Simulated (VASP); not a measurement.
# FeSi2 (Linzhiite) (P4/mmm) in VASP: further runs

Runs on FeSi2 (Linzhiite). Level: r2SCAN. Tasks: single point.

All numbers are computed with VASP 6.6.1; they aren't measurements. Logs are shortened: lines on timing, memory, paths and dates and some standing lists are left out, and cuts for length are marked.

**1. The crystal as given**

It takes space group P4/mmm (No. 123, tetragonal). Conventional cell: a = 2.684 Å, b = 2.684 Å, c = 5.128 Å, α = 90.00°, β = 90.00°, γ = 90.00°. Fe (site symmetry 4/mmm) is surrounded by 8 Si at 2.35 Å and 4 Fe at 2.68 Å. Si (site symmetry 4mm) is surrounded by 4 Fe at 2.35 Å and 5 Si at 2.36 to 2.68 Å.

**2. Single point, r2SCAN, collinear spin, ferromagnetic start**

INCAR

```
  PREC = Accurate
  ENCUT = 250
  EDIFF = 1E-6
  ISMEAR = 0
  SIGMA = 0.05
  LREAL = False
  LASPH = True
  NELM = 100
  ALGO = Normal
  ISIF = 2
  LWAVE = False
  LCHARG = False
  ISPIN = 2
  MAGMOM = 3 0 0
  LORBIT = 11
  LMAXMIX = 4
  METAGGA = R2SCAN
  LMIXTAU = True
  NBANDS = 19
  ADDGRID = False
```

KPOINTS

```
regular mesh
0
Gamma
  2 2 1
```

POSCAR

```
FeSi2
1.0
    2.6840000000      0.0000000000      0.0000000000
    0.0000000000      2.6840000000      0.0000000000
    0.0000000000      0.0000000000      5.1280000000
Fe Si
1 2
Direct
    0.0068590000      0.0204640000     -0.0048590000
    0.4922930000      0.4837960000      0.7126410000
    0.5107380000      0.4855670000      0.2782310000
```

Potentials or basis: VASP PAW PBE potentials, release 64 (Fe, Si).

On the command line:

```bash
$ cat potpaw_PBE.64/Fe/POTCAR potpaw_PBE.64/Si/POTCAR > POTCAR
$ mpirun -np 1 vasp_std > vasp.out
```

OUTCAR:

```text
PREC = Accurate
   ENCUT = 250
   EDIFF = 1E-6
   ISMEAR = 0
   LREAL = False
   LASPH = True
   NELM = 100
   ISIF = 2
   ISPIN = 2
   LORBIT = 11
   METAGGA = R2SCAN

 Found      4 irreducible k-points:

 Following reciprocal coordinates:
            Coordinates               Weight
  0.000000  0.000000  0.000000      1.000000
  0.500000  0.000000  0.000000      1.000000
  0.000000  0.500000  0.000000      1.000000
  0.500000  0.500000  0.000000      1.000000
   k-points           NKPTS =      4   k-points in BZ     NKDIM =      4   number of bands    NBANDS=     19
   number of dos      NEDOS =    301   number of ions     NIONS =      3
   total plane-waves  NPLWV =   5488
   dimension x,y,z NGX =    14 NGY =   14 NGZ =   28
   dimension x,y,z NGXF=    28 NGYF=   28 NGZF=   56
   ions per type =               1   2
   NGX,Y,Z   is equivalent  to a cutoff of   8.67,  8.67,  9.08 a.u.
   NGXF,Y,Z  is equivalent  to a cutoff of  17.34, 17.34, 18.15 a.u.
 SYSTEM =  unknown system
   PREC   = accura    normal or accurate (medium, high low for compatibility)
   ISTART =      0    job   : 0-new  1-cont  2-samecut
   ICHARG =      2    charge: 1-file 2-atom 10-const
   ISPIN  =      2    spin polarized calculation?
   LNONCOLLINEAR =      F non collinear calculations
   LSORBIT =      F    spin-orbit coupling
   LASPH  =      T    aspherical Exc in radial PAW
   ENCUT  =  250.0 eV  18.37 Ry    4.29 a.u.   3.46  3.46  6.61*2*pi/ulx,y,z
   NELM   =    100;   NELMIN=  2; NELMDL= -5     # of ELM steps
   EDIFF  = 0.1E-05   stopping-criterion for ELM
[... 8 lines left out ...]
   TEBEG  =    0.0;   TEEND  =   0.0 temperature during run
   PSTRESS=    0.0 pullay stress
   NELECT =      16.0000    total number of electrons
   NUPDOWN=      -1.0000    fix difference up-down
   EMIN   =  10.00;   EMAX   =-10.00  energy-range for DOS
   EFERMI =   0.00;   METHOD = LEGACY
   ISMEAR =     0;   SIGMA  =   0.05  broadening in eV -4-tet -1-fermi 0-gaus
   EFERMI_NEDOS =   21; number of points for ismear=-14 and -15
   IALGO  =     38    algorithm
   IMIX   =      4    mixing-type and parameters
     AMIX     =   0.40;   BMIX     =  1.00
     AMIX_MAG =   1.60;   BMIX_MAG =  1.00
  volume/ion in A,a.u.               =      12.31        83.10
  Fermi-wavevector in a.u.,A,eV,Ry     =   1.238636  2.340683 20.874330  1.534220
  Thomas-Fermi vector in A             =   2.373153
   LORBIT       =     11    0 simple, 1 ext, 2 COOP (PROOUT), +10 PAW based schemes
   METAGGA = R2SCAN    functional components
   LHFCALC =     F    Hartree Fock is set to
   AEXX    =    0.0000 exact exchange contribution
   IVDW    =     0    specifies the selected vdW correction
   LEPSILON=     F    determine dielectric tensor
   LRPA    =     F    only Hartree local field effects (RPA)
 spin polarized calculation
 Gauss-broadening in eV      SIGMA  =   0.05
  energy-cutoff  :      250.00
  volume of cell :       36.94
 maximum number of plane-waves:       345
 NGX is ok and might be reduce to    14
   NGX =  7   NGY =  7   NGZ = 13

 number of electron      16.0000006 magnetization       1.0000405

 Free energy of the ion-electron system (eV)
  ---------------------------------------------------
  ext. energy  EPLUGINS =         0.00000000
  ---------------------------------------------------
  free energy    TOTEN  =       -33.40399030 eV

  energy without entropy =      -33.40399030  energy(sigma->0) =      -33.40399030

 E-fermi :   9.8078     XC(G=0): -12.8209

 val. band max:        9.5088132794   @ k =   0.5000   0.0000   0.0000
 cond. band min:      10.4544614884   @ k =   0.0000   0.0000   0.0000
 fundamental gap:      0.9456482091
 Fermi energy:         9.8077802287

 spin component 1

 k-point     1 :       0.0000    0.0000    0.0000
  band No.  band energies     occupation
      1      -4.6756      1.00000
      2       0.4271      1.00000
      3       1.5415      1.00000
      4       5.9262      1.00000
      5       7.4351      1.00000
      6       8.3080      1.00000
[... 11 lines left out ...]
     18      22.0267      0.00000
     19      25.3458      0.00000

 k-point     2 :       0.5000    0.0000    0.0000
  band No.  band energies     occupation
      1      -0.4946      1.00000
      2       1.6244      1.00000
      3       2.7885      1.00000
      4       5.1531      1.00000
      5       6.0141      1.00000
      6       6.3003      1.00000
[... 11 lines left out ...]
     18      25.5937      0.00000
     19      26.2445      0.00000

 k-point     3 :       0.0000    0.5000    0.0000
  band No.  band energies     occupation
      1      -0.4982      1.00000
      2       1.6253      1.00000
      3       2.8040      1.00000
      4       5.1376      1.00000
      5       6.0227      1.00000
      6       6.3184      1.00000
[... 11 lines left out ...]
     18      25.7789      0.00000
     19      26.0773      0.00000

 k-point     4 :       0.5000    0.5000    0.0000
  band No.  band energies     occupation
      1       2.0832      1.00000
      2       5.1748      1.00000
      3       5.2018      1.00000
      4       5.2502      1.00000
      5       5.2605      1.00000
      6       6.0616      1.00000
[... 11 lines left out ...]
     18      23.7842      0.00000
     19      26.9365      0.00000
 Fermi energy:         9.8077802287

 spin component 2

 k-point     1 :       0.0000    0.0000    0.0000
  band No.  band energies     occupation
      1      -4.7907      1.00000
      2       0.2750      1.00000
      3       1.5659      1.00000
      4       7.4873      1.00000
      5       8.9922      1.00000
      6       9.0244      1.00000
[... 11 lines left out ...]
     18      22.0378      0.00000
     19      25.3758      0.00000

 k-point     2 :       0.5000    0.0000    0.0000
  band No.  band energies     occupation
      1      -0.5672      1.00000
      2       1.5904      1.00000
      3       2.8634      1.00000
      4       5.0734      1.00000
      5       5.8505      1.00000
      6       7.5900      1.00000
[... 11 lines left out ...]
     18      25.5707      0.00000
     19      26.3682      0.00000

 k-point     3 :       0.0000    0.5000    0.0000
  band No.  band energies     occupation
      1      -0.5708      1.00000
      2       1.5919      1.00000
      3       2.8785      1.00000
      4       5.0705      1.00000
      5       5.8556      1.00000
      6       7.5957      1.00000
[... 11 lines left out ...]
     18      25.7386      0.00000
     19      26.2269      0.00000

 k-point     4 :       0.5000    0.5000    0.0000
  band No.  band energies     occupation
      1       2.2918      1.00000
      2       5.2013      1.00000
      3       5.2055      1.00000
      4       5.4470      1.00000
      5       5.4739      1.00000
      6       6.2311      1.00000
[... 11 lines left out ...]
     18      23.7364      0.00000
     19      26.8666      0.00000

------------------------ aborting loop because EDIFF is reached ----------------------------------------

  FORCE on cell =-STRESS in cart. coord.  units (eV):
  Direction    XX          YY          ZZ          XY          YZ          ZX
  --------------------------------------------------------------------------------------
  -------------------------------------------------------------------------------------
  Total       -0.5668351     -0.6437771      0.2998718      0.0438980     -0.0334548     -0.2800428
  in kB      -24.5840992    -27.9211360     13.0056819      1.9038922     -1.4509623    -12.1456849
  external PRESSURE =     -13.1665177 kB  Pullay stress =       0.0000000 kB

 VOLUME and BASIS-vectors are now :
 -----------------------------------------------------------------------------
  energy-cutoff  :      250.00
  volume of cell :       36.94
      direct lattice vectors                 reciprocal lattice vectors
     2.684000000  0.000000000  0.000000000     0.372578241  0.000000000  0.000000000
     0.000000000  2.684000000  0.000000000     0.000000000  0.372578241  0.000000000
     0.000000000  0.000000000  5.128000000     0.000000000  0.000000000  0.195007800

 POSITION                                       TOTAL-FORCE (eV/Angst)
 -----------------------------------------------------------------------------------
      0.01841      0.05493      5.10308        -0.170291     -1.149483      0.041170
      1.32131      1.29851      3.65442         0.187157      0.587263      1.170873
      1.37082      1.30326      1.42677        -0.016867      0.562220     -1.212043
 -----------------------------------------------------------------------------------
    total drift:                                0.007420     -0.006457      0.001397

  FREE ENERGIE OF THE ION-ELECTRON SYSTEM (eV)
  ---------------------------------------------------
  free  energy   TOTEN  =       -33.4039902957 eV

  energy  without entropy=      -33.4039902957  energy(sigma->0) =      -33.40399030

 total charge

# of ion       s       p       d       tot
------------------------------------------
    1        0.453   0.656   6.674   7.783
    2        0.728   0.958   0.000   1.685
    3        0.727   0.957   0.000   1.685
--------------------------------------------------
tot          1.908   2.571   6.674  11.153

 magnetization (x)

# of ion       s       p       d       tot
------------------------------------------
    1       -0.027   0.004   1.179   1.156
    2       -0.005  -0.011   0.000  -0.016
    3       -0.005  -0.011   0.000  -0.016
--------------------------------------------------
tot         -0.036  -0.018   1.179   1.124
```

Run time: 8.7 s. Hardware: 1 thread of Intel Xeon 6975P-C (Granite Rapids), shared host; peak memory 0.13 GiB.

The run converged, but a check on its numbers failed (symmetry, net force, bounds or a known fault of this set-up), so they aren't taken as properties of the crystal.

Caveat: the k mesh is coarse (spacing up to 1.23 Å⁻¹), so the values aren't converged; the cutoff lies under the usual one of these potentials, so the numbers hold a large basis-set error; the PAW data sets were made with another functional, which shifts forces and pressure a little.

**3. Single point, r2SCAN, collinear spin, ferromagnetic start**

INCAR: that of step 2 with these lines changed.

```diff
@@ -1,3 +1,3 @@
   PREC = Accurate
-  ENCUT = 250
+  ENCUT = 300
   EDIFF = 1E-6
```

KPOINTS is that of step 2.

POSCAR

```
FeSi2
1.0
    2.6840000000      0.0000000000      0.0000000000
    0.0000000000      2.6840000000      0.0000000000
    0.0000000000      0.0000000000      5.1280000000
Fe Si
1 2
Direct
    0.0000000000      0.0000000000      0.0000000000
    0.5000000000      0.5000000000      0.7300000000
    0.5000000000      0.5000000000      0.2700000000
```

Potentials or basis: VASP PAW PBE potentials, release 64 (Fe, Si).

On the command line:

```bash
$ cat potpaw_PBE.64/Fe/POTCAR potpaw_PBE.64/Si/POTCAR > POTCAR
$ mpirun -np 1 vasp_std > vasp.out
```

Run time: 8.5 s. Hardware: 1 thread of Intel Xeon 6975P-C (Granite Rapids), shared host; peak memory 0.13 GiB.

These settings aren't checked as converged: the numbers below hold their error.

Results:

* Free energy: -33.5225 eV
* Largest force: 0.793 eV/Å
* Band gap on the k mesh: none (metal or under the smearing width)
* Net moment: 1.00 μB per cell
* Site moments: Fe +1.16; Si -0.02 μB
* Valence electrons inside the program's atomic spheres: Fe 7.87; Si 1.67

Caveat: the k mesh is coarse (spacing up to 1.23 Å⁻¹), so the values aren't converged; the cutoff is under 1.25 times the usual one of these potentials, so pressure, stress and relaxed cells hold a basis-set (Pulay) error; the PAW data sets were made with another functional, which shifts forces and pressure a little.

**4. Single point, r2SCAN, collinear spin, ferromagnetic start**

INCAR is that of step 3.

KPOINTS is that of step 3.

POSCAR

```
FeSi2
1.0
    2.6840000000      0.0000000000      0.0000000000
    0.0000000000      2.6840000000      0.0000000000
    0.0000000000      0.0000000000      5.1280000000
Fe Si
1 2
Direct
    0.0068590000      0.0204640000     -0.0048590000
    0.4922930000      0.4837960000      0.7126410000
    0.5107380000      0.4855670000      0.2782310000
```

On the command line:

```bash
$ cat potpaw_PBE.64/Fe/POTCAR potpaw_PBE.64/Si/POTCAR > POTCAR
$ mpirun -np 1 vasp_std > vasp.out
```

Run time: 9.4 s. Hardware: 1 thread of Intel Xeon 6975P-C (Granite Rapids), shared host; peak memory 0.13 GiB.

The run converged, but some of its settings lie outside the range that counts as converged, so its numbers aren't taken as properties of the crystal.

What came out:

- Free energy: -33.4369 eV
- Largest force: 1.344 eV/Å
- Band gap on the k mesh: none (metal or under the smearing width)
- Net moment: 1.00 μB per cell
- Site moments: Fe +1.15; Si -0.02 μB
- Valence electrons inside the program's atomic spheres: Fe 7.76; Si 1.68

Caveat: the k mesh is coarse (spacing up to 1.23 Å⁻¹), so the values aren't converged; the cutoff is under 1.25 times the usual one of these potentials, so pressure, stress and relaxed cells hold a basis-set (Pulay) error; the PAW data sets were made with another functional, which shifts forces and pressure a little.
